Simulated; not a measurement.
This script for cell relaxations under several functionals of BaZn₂As₂, space group I4/mmm with the Python package of the program (0.2.0) holds a mistake.

The script, `run_lattice.py`:
```python
import warnings

import dft as az
import numpy as np

def edges_and_angles(cell):
    cell = np.asarray(cell)
    a, b, c = np.linalg.norm(cell, axis=1)
    cosines = cell[1] @ cell[2] / (b * c), cell[0] @ cell[2] / (a * c), cell[0] @ cell[1] / (a * b)
    return (a, b, c, *np.degrees(np.arccos(cosines)))


def main() -> None:
    warnings.simplefilter('ignore', az.DeckWarning)

    vectors = np.array([
        [-2.053786, 2.053786, 6.810973],
        [2.053786, -2.053786, 6.810973],
        [2.053786, 2.053786, -6.810973],
    ])
    crystal = (
        az.Lattice.of(vectors)
        .atom('Ba', (0.0, 0.0, 0.0))
        .atom('Zn', (0.75, 0.25, 0.5))
        .atom('Zn', (0.25, 0.75, 0.5))
        .atom('As', (0.638611, 0.638611, 0.0))
        .atom('As', (0.361389, 0.361389, 0.0))
    )

    base = (
        crystal.calculation()
        .kpoints(8, 8, 8, center='gamma')
        .occupations('fixed')
        .relax(cell=True)
    )

    levels = [('blyp', 'd3bj'), ('pbesol', 'd3bj'), ('lda', 'none')]
    print('level            a       b       c    alpha   beta  gamma  V/atom  steps')
    for name, dispersion in levels:
        seen = []
        run = base.functional(name, dispersion=dispersion).session().plan()
        out = run.execute(on_event=lambda e: seen.append(e) if e['event'] == 'relax_step' else None)
        cell = out.lattice.cell_ang
        label = name if dispersion == 'none' else f'{name}+{dispersion}'
        print('{:13s} {:7.4f} {:7.4f} {:7.4f} {:6.2f} {:6.2f} {:6.2f}'.format(label, *edges_and_angles(cell)), f'{abs(np.linalg.det(cell)) / len(out.lattice.sites):7.3f} {len(seen):5d}')


if __name__ == '__main__':
    main()
```

```console
$ python run_lattice.py
level            a       b       c    alpha   beta  gamma  V/atom  steps
RunWarning: iter 1: σ=0 fill of 32 bands saw a band overlap (occupied 10.5629 eV > unoccupied 10.4566 eV) — on an unconverged iterate often a transient of an unconverged empty band; one that stands [...]
RunWarning: the bands overlap at the fill by count (32 filled at each k-point of a channel): the highest filled level, 11.035295 eV at k-index 0, stands 0.2824 eV over the lowest empty one, 10.752863 [...]
blyp+d3bj      7.3296  7.3296  7.3296 147.65 147.65  46.40  22.466     4
pbesol+d3bj    7.1432  7.1432  7.1432 147.40 147.40  46.78  21.088     5
lda            7.1964  7.1964  7.1964 147.53 147.53  46.58  21.404     5
```
(Warnings from the package without file and line, shortened, repeats left out.)

No error stopped it. What is wrong with the input all the same?

The fault: fixed occupations, though the bands overlap at this level of theory. The change:

```diff
--- before
+++ after
@@ -32,3 +32,3 @@
         .kpoints(8, 8, 8, center='gamma')
-        .occupations('fixed')
+        .occupations('fermi_dirac', width=0.05)
         .relax(cell=True)
```

The mended script runs so:

```console
$ python run_lattice.py
level            a       b       c    alpha   beta  gamma  V/atom  steps
blyp+d3bj      7.3159  7.3159  7.3159 147.56 147.56  46.54  22.457     4
pbesol+d3bj    7.1096  7.1096  7.1096 147.17 147.17  47.11  21.047     6
lda            7.1719  7.1719  7.1719 147.36 147.36  46.83  21.379     5
```

Notes:
- BLYP and dispersion corrections can be off by several per cent in the lattices of metals, and by several GPa in the pressure at a fixed cell.
- Edges and angles are those of the cell as typed, here a primitive one, not of the conventional cell.
- The structure comes from a database of computed cells and needn't be a stable or known phase.
- The whole script took 120 s on 1 thread of Intel(R) Xeon(R) 6975P-C (Granite Rapids), on a shared host, peak memory 0.64 GiB.
